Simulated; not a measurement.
# SiC (Moissanite 3C) (F-43m): settings compared, part 2 of 2

Earlier steps stand in the parts before.

## Step 3: Band structure, LDA

Input file input.yaml:

```yaml
crystal:
  lattice:
    - [0.0, 2.179, 2.179]
    - [2.179, 0.0, 2.179]
    - [2.179, 2.179, 0.0]
  atoms:
    - { symbol: Si, position: [0.0, 0.0, 0.0] }
    - { symbol: C, position: [0.75, 0.75, 0.75] }
hamiltonian:
  xc: lda
  pseudopotentials: { kind: paw }
kpoints:
  mp_grid: { grid: [10, 10, 10] }
  band_path:
    path:
      - [[0.0, 0.0, 0.0], [0.5, 0.0, 0.5], [0.5, 0.25, 0.75], [0.375, 0.375, 0.75], [0.0, 0.0, 0.0], [0.5, 0.5, 0.5], [0.625, 0.25, 0.625], [0.5, 0.25, 0.75], [0.5, 0.5, 0.5], [0.375, 0.375, 0.75]]
      - [[0.625, 0.25, 0.625], [0.5, 0.0, 0.5]]
    npoints: 14
scf:
  occupations: { method: fermi_dirac, width: 0.05 }
  n_extra_bands: 6
output:
  forces: true
  stress: true
  eigenvalues: true
  fatbands: false
  write_density: true
  write_potential: true
  elf: true
  volumetric_format: npy
```

Potentials or basis: built-in PAW.

Command:

```sh
> dft run input.yaml --threads 2 --pin off --max-ram 5632MiB --backend cpu --events-out ev --progress --plain --runs-dir out
```

The log of the run:

```text
Warning: RAYON_NUM_THREADS=2 ignored (pool sized by the plan → 2); use --threads N
scf.n_extra_bands = 6 over 4 filled bands (N_el = 8.0): the run solves 10 bands
Engine: dft, x86_64-unknown-linux-gnu
Pseudopotentials: kind: paw
Pseudopotential: Si, paw, valence charge 4, recommended cutoff 420 eV (normal), Si.paw
Pseudopotential: C, paw, valence charge 4, recommended cutoff 420 eV (normal), C.paw
Functional definition: SPW92
  exchange = slater_x
  correlation = pw_c
Crystal: 2 atoms, lattice volume = 20.692 Å³
Basis set: ecut = 420 eV, 411 PW (Γ)
Bands: 10, of which v1, the nominal top of the filled ones, is band 4 counted from 1 (3 counted from 0)
Symmetry: 24 space group operations
Space group: F-43m (ITA 216), of the structure as read, at distance tolerance 2.7e-5 Å
k-points: 47 of 1000 (time reversal used)
Non-local potential: Si, projectors of the file, l = 0: 2, l = 1: 2, l = 2: 2
Non-local potential: C, projectors of the file, l = 0: 2, l = 1: 2, l = 2: 1
PAW form: soft (Blöchl's): semilocal exchange-correlation on the pseudo side does not see the compensation charge
PAW frozen core: Si, regenerated for the run's functional, and the local potential with it (the file was generated under x = pbe(κ = 0.804, μ = 0.2195149727645171), c = pbe(β = 0.06672455060314922))
PAW frozen core: C, regenerated for the run's functional, and the local potential with it (the file was generated under x = pbe(κ = 0.804, μ = 0.2195149727645171), c = pbe(β = 0.06672455060314922))
PAW one-centre angular grid: Si, 110 points (default); XC on 64 Gauss nodes
PAW one-centre angular grid: C, 110 points (default); XC on 64 Gauss nodes
Initial density: superposition of atomic densities (neutral atoms: chi_scale 0, normalization atom), corrected by the library's trained network
Initial wavefunctions: pseudopotential atomic-orbital guess
Functional: x = slater, c = lda
SCF iter   1: F=—  HF=-852.198654 eV  |F-HF|=—  |Δ(HF+E_count)|=         —  Δρ=7.66e-3  dr2=1.27e-2  ethr=1.77e-3  ⟨swp⟩=5.8  Hψ=3492  notcnv=0
preconditioner: auto → none  [insulator: Δε(μ)=1.242 eV  Ē_g=16.082 eV  σ=0.050 eV  W_gap=1.00  n_scr=0 (ndim 8)  ℏωp=23.1 eV  f_vac=0.000  D(μ)=0.00/eV (n_scr^D=0)  ε∞_Penn≈3.1]
SCF iter   2: F=—  HF=-852.195221 eV  |F-HF|=—  |Δ(HF+E_count)|=   3.43e-3  Δρ=3.55e-3  dr2=1.30e-3  ethr=1.58e-4  ⟨swp⟩=2.0  Hψ=1061  notcnv=0  defer=58
SCF iter   3: F=—  HF=-852.194871 eV  |F-HF|=—  |Δ(HF+E_count)|=   3.50e-4  Δρ=1.48e-3  dr2=1.79e-4  ethr=1.62e-5  ⟨swp⟩=2.2  Hψ=559  notcnv=0  defer=58
SCF iter   4: F=—  HF=-852.194827 eV  |F-HF|=—  |Δ(HF+E_count)|=   4.37e-5  Δρ=2.39e-4  dr2=5.12e-6  ethr=2.24e-6  ⟨swp⟩=1.0  Hψ=405  notcnv=0  defer=58
SCF iter   5: F=—  HF=-852.194827 eV  |F-HF|=—  |Δ(HF+E_count)|=   1.70e-7  Δρ=1.26e-5  dr2=1.37e-8  ethr=6.41e-8  ⟨swp⟩=1.5  Hψ=473  notcnv=0  defer=58
SCF iter   6: F=-852.194827 eV  HF=-852.194827 eV  |F-HF|=5.56e-11  |Δ(HF+E_count)|=   9.23e-9  Δρ=1.28e-6  dr2=1.22e-10  ethr=1.71e-10  ⟨swp⟩=8.5  Hψ=2602  notcnv=0
SCF 1 converged in 6 iterations: F = -852.194827 eV  dr2 = 1.22e-10
NSCF: frozen V_eff on 142 k-points
SCF converged after 6 iterations
Free energy (F): -852.194827 eV
Harris-Foulkes:  -852.194827 eV  (|F-HF|=5.56e-11)
Internal energy: -852.194827 eV  (E = F + TS)
E sigma→0 (E₀):  -852.194827 eV
Entropy (-TS):   -0.000000 eV (-0.000 meV/atom)
Fermi energy:    9.921863 eV
--- Per-component energies (eV) ---
  E_band       = 27.043678
  E_kinetic    = 135.699878
  E_local      = -106.257655  (includes V_loc(G=0)·N_el)
  E_nonlocal   = 53.909598
  E_hartree    = 31.770542
  E_xc         = -104.702944
  E_vxc        = -109.364302  (∫ρ·V_xc dr)
  E_paw        = -577.977641  (= ΣΔE_a)
  E_vpaw       = -10.484902  (= ΣTr[D̂ρ^β])
  E_aug_tail   = 0.000012  (compensation charges beyond the density's cutoff)
  E_ewald      = -284.783780
  E_core_change = 0.147163  (= ΣΔE_core)
  E_smearing   = -0.000000  (= −TS)
  E_closure    = 0.000000  (closes the sum)
  Σ components = -852.194827   (vs F -852.194827, Δ=0.00e0)
--- Forces (eV/Å), atoms counted from 1 ---
  atom   1  Si    -0.00000000     0.00000000    -0.00000000
  atom   2  C      0.00000000    -0.00000000     0.00000000
  max |Σ_I F_I| component: 1.11e-16 eV/Å
--- Stress (GPa, compression-positive) ---
       -4.424015      -0.000000      -0.000000
       -0.000000      -4.424015       0.000000
        0.000000       0.000000      -4.424015
  P = ⅓ Tr σ = -4.4240 GPa (-44.240 kbar)
--- Band table (eV; the first three rows and the last of 47) ---
  k-point 0: bands = ["-6.0747", "9.2440", "9.2440", "9.2440", "15.5111", "16.4432", "16.4432", "16.4432", "23.6978", "23.6978"]
  k-point 1: bands = ["-5.8787", "8.2459", "9.1096", "9.1096", "15.7288", "16.6851", "16.6851", "16.7355", "22.7408", "22.7408"]
  k-point 2: bands = ["-5.2987", "6.1356", "8.8015", "8.8015", "15.3977", "17.0450", "17.0450", "17.9332", "22.0702", "22.0702"]
  k-point 46: bands = ["-0.7549", "2.0945", "4.4221", "4.6509", "13.8663", "17.1709", "19.1833", "20.2908", "23.2400", "26.5819"]
```

Run time: 2.3 s. Hardware: 2 threads of Intel Xeon at 2.70GHz, shared host; peak memory 0.3 GiB.

What came out:

```yaml
Free_energy: -852.1948 eV
Pressure: -4.4 GPa
Band_gap_on_the_k_mesh: 1.32 eV, indirect (least direct gap 4.51 eV)
Band_gap_along_the_path: 1.32 eV, indirect (least direct gap 4.51 eV)
```

Levels at the corners of the path, in eV from the valence-band top:
| point | band 1 | band 2 | band 3 | band 4 | band 5 | band 6 | band 7 | band 8 |
| --- | --- | --- | --- | --- | --- | --- | --- | --- |
| Γ | -15.32 | 0.00 | 0.00 | 0.00 | 6.27 | 7.20 | 7.20 | 7.20 |
| X | -10.22 | -7.82 | -3.19 | -3.19 | 1.32 | 4.19 | 13.82 | 13.82 |
| W | -9.97 | -7.03 | -5.02 | -4.71 | 5.14 | 9.33 | 9.36 | 9.62 |
| K | -10.22 | -7.28 | -5.57 | -2.60 | 3.04 | 7.65 | 11.70 | 12.30 |
| Γ | -15.32 | 0.00 | 0.00 | 0.00 | 6.27 | 7.20 | 7.20 | 7.20 |
| L | -11.70 | -8.55 | -1.06 | -1.06 | 5.38 | 7.14 | 7.14 | 9.91 |
| U | -10.22 | -7.28 | -5.57 | -2.60 | 3.04 | 7.65 | 11.70 | 12.30 |
| W | -9.97 | -7.03 | -5.02 | -4.71 | 5.14 | 9.33 | 9.36 | 9.62 |
| L | -11.70 | -8.55 | -1.06 | -1.06 | 5.38 | 7.14 | 7.14 | 9.91 |
| K | -10.22 | -7.28 | -5.57 | -2.60 | 3.04 | 7.65 | 11.70 | 12.30 |
| U | -10.22 | -7.28 | -5.57 | -2.60 | 3.04 | 7.65 | 11.70 | 12.30 |
| X | -10.22 | -7.82 | -3.19 | -3.19 | 1.32 | 4.19 | 13.82 | 13.82 |

Caveat: the pressure holds a Pulay correction of +0.4 GPa for the finite cutoff; the PAW data sets come from PBE, with cores solved anew for the run's functional, which leaves a small shift of forces and pressure.

## Step 4: Band structure, PBEsol

input.yaml, as its differences from that of step 3:

```diff
@@ -9,3 +9,3 @@
 hamiltonian:
-  xc: lda
+  xc: pbesol
   pseudopotentials: { kind: paw }
@@ -26,5 +26 @@
   fatbands: false
-  write_density: true
-  write_potential: true
-  elf: true
-  volumetric_format: npy
```

Command:

```sh
> dft run input.yaml --threads 2 --pin off --max-ram 5632MiB --backend cpu --events-out ev --progress --plain --runs-dir out
```

Wall time 2.3 s (2 threads of Intel Xeon at 2.70GHz, shared host); peak memory 0.3 GiB.

Results (log left out):

| Item | Value |
| --- | --- |
| Free energy | -868.7060 eV |
| Pressure | -0.2 GPa |
| Band gap on the k mesh | 1.24 eV, indirect (least direct gap 4.45 eV) |
| Band gap along the path | 1.24 eV, indirect (least direct gap 4.45 eV) |

Levels at the corners of the path, in eV from the valence-band top:
| point | band 1 | band 2 | band 3 | band 4 | band 5 | band 6 | band 7 | band 8 | band 9 |
| --- | --- | --- | --- | --- | --- | --- | --- | --- | --- |
| Γ | -15.42 | 0.00 | 0.00 | 0.00 | 6.17 | 7.24 | 7.24 | 7.24 | 14.44 |
| X | -10.35 | -7.83 | -3.21 | -3.21 | 1.24 | 4.20 | 13.94 | 13.94 | 14.67 |
| W | -10.11 | -7.04 | -5.05 | -4.74 | 5.12 | 9.36 | 9.41 | 9.63 | 14.14 |
| K | -10.35 | -7.30 | -5.61 | -2.61 | 3.00 | 7.67 | 11.77 | 12.37 | 12.94 |
| Γ | -15.42 | 0.00 | 0.00 | 0.00 | 6.17 | 7.24 | 7.24 | 7.24 | 14.44 |
| L | -11.82 | -8.59 | -1.06 | -1.06 | 5.37 | 7.14 | 7.14 | 9.91 | 16.00 |
| U | -10.35 | -7.30 | -5.61 | -2.61 | 3.00 | 7.67 | 11.77 | 12.37 | 12.94 |
| W | -10.11 | -7.04 | -5.05 | -4.74 | 5.12 | 9.36 | 9.41 | 9.63 | 14.14 |
| L | -11.82 | -8.59 | -1.06 | -1.06 | 5.37 | 7.14 | 7.14 | 9.91 | 16.00 |
| K | -10.35 | -7.30 | -5.61 | -2.61 | 3.00 | 7.67 | 11.77 | 12.37 | 12.94 |
| U | -10.35 | -7.30 | -5.61 | -2.61 | 3.00 | 7.67 | 11.77 | 12.37 | 12.94 |
| X | -10.35 | -7.83 | -3.21 | -3.21 | 1.24 | 4.20 | 13.94 | 13.94 | 14.67 |

Caveat: the PAW data sets come from PBE, with cores solved anew for the run's functional, which leaves a small shift of forces and pressure.

## Step 5: Band structure, HSEsol

input.yaml, as its differences from that of step 4:

```diff
@@ -9,6 +9,9 @@
 hamiltonian:
-  xc: pbesol
+  xc:
+    exchange: hjs_pbesol
+    correlation: pbesol
+    exx: { coeff: 0.25, omega: 0.207 }
   pseudopotentials: { kind: paw }
 kpoints:
-  mp_grid: { grid: [10, 10, 10] }
+  mp_grid: { grid: [5, 5, 5] }
   band_path:
@@ -17,3 +20,3 @@
       - [[0.625, 0.25, 0.625], [0.5, 0.0, 0.5]]
-    npoints: 14
+    npoints: 4
 scf:
```

Command:

```sh
> dft run input.yaml --threads 2 --pin off --max-ram 5632MiB --backend cpu --events-out ev --progress --plain --runs-dir out
```

Run time: 62 s. Hardware: 2 threads of Intel Xeon at 2.70GHz, shared host; peak memory 0.48 GiB.

The run converged. Its results:

- Free energy: -874.8121 eV
- Pressure: -3.7 GPa
- Band gap along the path: 2.17 eV, indirect (least direct gap 5.68 eV)

Levels at the corners of the path, in eV from the valence-band top:
| point | band 1 | band 2 | band 3 | band 4 | band 5 | band 6 | band 7 | band 8 | band 9 |
| --- | --- | --- | --- | --- | --- | --- | --- | --- | --- |
| Γ | -16.98 | 0.00 | 0.00 | 0.00 | 7.51 | 8.54 | 8.54 | 8.54 | 15.99 |
| X | -11.53 | -8.56 | -3.51 | -3.51 | 2.17 | 5.29 | 15.85 | 15.85 | 16.66 |
| W | -11.28 | -7.69 | -5.47 | -5.08 | 6.28 | 10.85 | 10.95 | 10.99 | 16.08 |
| K | -11.53 | -7.97 | -6.06 | -2.85 | 4.03 | 9.00 | 13.45 | 14.13 | 14.71 |
| Γ | -16.98 | 0.00 | 0.00 | 0.00 | 7.51 | 8.54 | 8.54 | 8.54 | 15.99 |
| L | -13.10 | -9.38 | -1.16 | -1.16 | 6.59 | 8.42 | 8.42 | 11.46 | 17.76 |
| U | -11.53 | -7.97 | -6.06 | -2.85 | 4.03 | 9.00 | 13.45 | 14.13 | 14.71 |
| W | -11.28 | -7.69 | -5.47 | -5.08 | 6.28 | 10.85 | 10.95 | 10.99 | 16.08 |
| L | -13.10 | -9.38 | -1.16 | -1.16 | 6.59 | 8.42 | 8.42 | 11.46 | 17.76 |
| K | -11.53 | -7.97 | -6.06 | -2.85 | 4.03 | 9.00 | 13.45 | 14.13 | 14.71 |
| U | -11.53 | -7.97 | -6.06 | -2.85 | 4.03 | 9.00 | 13.45 | 14.13 | 14.71 |
| X | -11.53 | -8.56 | -3.51 | -3.51 | 2.17 | 5.29 | 15.85 | 15.85 | 16.66 |

Caveat: the k mesh is coarse (spacing up to 0.50 Å⁻¹), so the values aren't converged, least of all with exact exchange; the PAW data sets come from PBE, with cores solved anew for the run's functional, which leaves a small shift of forces and pressure; the thresholds are loose for stress.

## Step 6: The runs side by side

```csv
level,k mesh,points for each segment of the path,mesh quality,gap on the mesh (eV),pressure (GPa)
PBE,10 × 10 × 10,14,not flagged,1.36,3.3
LDA,10 × 10 × 10,14,not flagged,1.32,-4.4
PBEsol,10 × 10 × 10,14,not flagged,1.24,-0.2
HSEsol,5 × 5 × 5,4,coarse,-,-3.7
```

Alike in all rows: task band structure; potentials or basis built-in PAW; no spin polarisation; cell as given; cutoff (eV) 420; smearing fermi-dirac 0.05 eV.

Caveats: some runs use coarse meshes; the PAW data sets come from PBE, with cores solved anew for the run's functional, which leaves a small shift of forces and pressure (some runs); the thresholds are loose for stress (some runs).

Total energies depend on the potentials used, so only differences within one code and one set of settings carry meaning.

## Step 7: Against experiment

Step 2. A measured gap of SiC is 2.4 eV (indirect; quoted in “Insight into the structural, elastic and electronic properties of a new orthorhombic 6O-SiC polytype”, 2020, pmc:7200658); the calculated 1.36 eV misses it by -1.04 eV. The value is that of PBE, without temperature or zero-point motion. Semilocal functionals fall short of measured gaps as a rule.

Step 3. A measured gap of SiC is 2.4 eV (indirect; quoted in “Insight into the structural, elastic and electronic properties of a new orthorhombic 6O-SiC polytype”, 2020, pmc:7200658); the calculated 1.32 eV misses it by -1.08 eV. The value is that of LDA, without temperature or zero-point motion. Semilocal functionals fall short of measured gaps as a rule.

Step 4. Against the measured gap of SiC, 2.4 eV (indirect; quoted in “Insight into the structural, elastic and electronic properties of a new orthorhombic 6O-SiC polytype”, 2020, pmc:7200658), the calculated 1.24 eV is off by -1.16 eV. The value is that of PBEsol, without temperature or zero-point motion. Semilocal functionals fall short of measured gaps as a rule.
